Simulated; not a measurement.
BH3 on the (001) surface of AlN, space group P6_3mc (No. 186) (top face towards +c; held atoms: 1, 2, 3, 4, 5, 6, 7, 8, 9, 10, 11, 12, 13, 14, 15, 16), one molecule per 33.5 Å². Starting structure (random tilt, lowest atom H over a top Al site; the molecule's atoms stand last):

```xyz
36
Lattice="6.2188 0.0000 0.0000 -3.1094 5.3857 0.0000 0.0000 0.0000 27.5360" Properties=species:S:1:pos:R:3 pbc="T T T"
N     0.0000    1.7952    8.0000
N    -1.5547    4.4881    8.0000
N     3.1094    1.7952    8.0000
N     1.5547    4.4881    8.0000
Al    1.5547    0.8976    8.5881
Al    0.0000    3.5904    8.5881
Al    4.6641    0.8976    8.5881
Al    3.1094    3.5904    8.5881
N     1.5547    0.8976   10.4894
N     0.0000    3.5904   10.4894
N     4.6641    0.8976   10.4894
N     3.1094    3.5904   10.4894
Al    0.0000    1.7952   11.0775
Al   -1.5547    4.4881   11.0775
Al    3.1094    1.7952   11.0775
Al    1.5547    4.4881   11.0775
N     0.0000    1.7952   13.0320
N    -1.5547    4.4881   13.0320
N     3.1094    1.7952   13.0320
N     1.5547    4.4881   13.0320
Al    1.5547    0.8976   13.5170
Al    0.0000    3.5904   13.5170
Al    4.6641    0.8976   13.5170
Al    3.1094    3.5904   13.5170
N     1.5547    0.8976   15.4973
N     0.0000    3.5904   15.4973
N     4.6641    0.8976   15.4973
N     3.1094    3.5904   15.4973
Al    0.0000    1.7952   16.0139
Al   -1.5547    4.4881   16.0139
Al    3.1094    1.7952   16.0139
Al    1.5547    4.4881   16.0139
B     0.7050    3.9500   18.9200
H     1.5547    4.4881   18.2839
H     0.0418    3.1368   18.3586
H     0.1695    4.5961   19.7637
```

Level of theory: DFT PBE+D3(BJ), scalar-relativistic, plane waves, PAW. Plane waves to 420 eV, a k mesh through Γ of 3×3×1 on the computed 36-atom cell and Gaussian smearing (0.05 eV); no spin polarisation. The cell repeats along c with a dipole correction in the vacuum.

E_ads is per molecule, from the clean relaxed slab and the free relaxed molecule; negative means bound; no zero-point or thermal terms, forces under 0.04 eV/Å, and the free molecule is spin-polarised where open-shell. Heights count from the highest slab atom.

Task: What does it relax to?

Result: E_ads = -3.76 eV; the molecule stays whole. Final structure after 18 steps:

```xyz
36
Lattice="6.2188 0.0000 0.0000 -3.1094 5.3857 0.0000 0.0000 0.0000 27.5360" Properties=species:S:1:pos:R:3 pbc="T T T"
N     0.0000    1.7952    8.0000
N    -1.5547    4.4881    8.0000
N     3.1094    1.7952    8.0000
N     1.5547    4.4881    8.0000
Al    1.5547    0.8976    8.5881
Al    0.0000    3.5904    8.5881
Al    4.6641    0.8976    8.5881
Al    3.1094    3.5904    8.5881
N     1.5547    0.8976   10.4894
N     0.0000    3.5904   10.4894
N     4.6641    0.8976   10.4894
N     3.1094    3.5904   10.4894
Al    0.0000    1.7952   11.0775
Al   -1.5547    4.4881   11.0775
Al    3.1094    1.7952   11.0775
Al    1.5547    4.4881   11.0775
N     0.0007    1.7759   13.0098
N    -1.5622    4.4924   12.9971
N     3.1016    1.7997   13.2819
N     1.5717    4.4970   13.0096
Al    1.4982    0.8524   13.5775
Al    0.0007    3.5900   13.4465
Al    4.7089    0.8717   13.5447
Al    3.1203    3.6619   13.5772
N     1.5105    0.8663   15.5966
N     0.0074    3.5862   15.2870
N     4.6853    0.8854   15.5892
N     3.1145    3.6445   15.5964
Al   -0.0065    1.8829   15.9947
Al   -1.4502    4.4277   16.2318
Al    3.0903    1.8064   15.5381
Al    1.4757    4.4498   15.9944
B    -0.2777    3.7508   17.9446
H     0.9406    4.2105   17.7311
H    -0.0669    2.4657   17.7306
H    -0.3427    3.7877   19.1480
```

Each end is the local minimum that its start leads to. This ideal cut of an insulator has dangling bonds and is metallic here; real surfaces reconstruct or are passivated, and bind more weakly.

Spin polarisation was left out, and a magnetic state may lie lower.

Wall time of the runs, where recorded: PBE+D3(BJ) cell relaxation (4 atoms), 12 s; PBE+D3(BJ) single point (3 runs, 4 to 36 atoms), 3 to 57 s each; PBE+D3(BJ) relaxation (4 runs, 32 to 36 atoms), 91 s to 17 min each. They ran on 2 threads of Arm Neoverse V1 or Arm Neoverse V2. Launch command of the longest: `dft run input.yaml --threads 2 --pin off --max-ram 5120MiB --backend cpu --events-out ev --progress --plain --runs-dir out`. The times give a sense of scale, and aren't a controlled comparison. The hosts were shared, so the times are rough. The program was a development build.
